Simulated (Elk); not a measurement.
## BP: equation of state with PBEsol

**Measured values to compare with.**

From “Equation of state of single-crystal cubic boron phosphide”, 2014, arxiv:1407.1677, for a bulk crystal of BP at 300 K: bulk modulus 179 ± 1 GPa.

The system is BP.

```xyz
2
Lattice="0.0000 2.2690 2.2690 2.2690 0.0000 2.2690 2.2690 2.2690 0.0000" Properties=species:S:1:pos:R:3 pbc="T T T"
P     3.4035    3.4035    3.4035
B     0.0000    0.0000    0.0000
```

```json
{"Program": "Elk 11.2.3 (patched build)", "Task": "equation of state", "Functional": "PBEsol", "Potentials or basis": "APW+lo converged", "rgkmax": "10", "k mesh": "10 × 10 × 10", "Occupations": "fermi-dirac, width 0.05 eV", "Spin": "no spin polarisation"}
```

```yaml
Equilibrium_volume: 11.54 Å³/atom
Bulk_modulus: 169 GPa
Pressure_derivative_of_the_bulk_modulus: 3.8
```

Energy against volume, from the lowest point:
```csv
volume (Å³/atom),energy (meV/atom)
10.981,15.31
11.214,4.79
11.448,0.00
11.682,0.42
11.915,5.57
12.149,15.02
12.383,28.36
```

All runs of the series together: 8.6 min on 4 threads of Intel(R) Xeon(R) Platinum 8488C (Sapphire Rapids) (shared host).

Measured bulk modulus of BP: 179 GPa (300 K; “Equation of state of single-crystal cubic boron phosphide”, 2014, arxiv:1407.1677). This calculation gives 169 GPa (-5.3 %). 3 values of this kind are on record (173 to 179 GPa); this one was drawn at random among those near their median, those with a stated uncertainty first. The fit is for a static lattice scaled at fixed shape and fixed fractional positions.
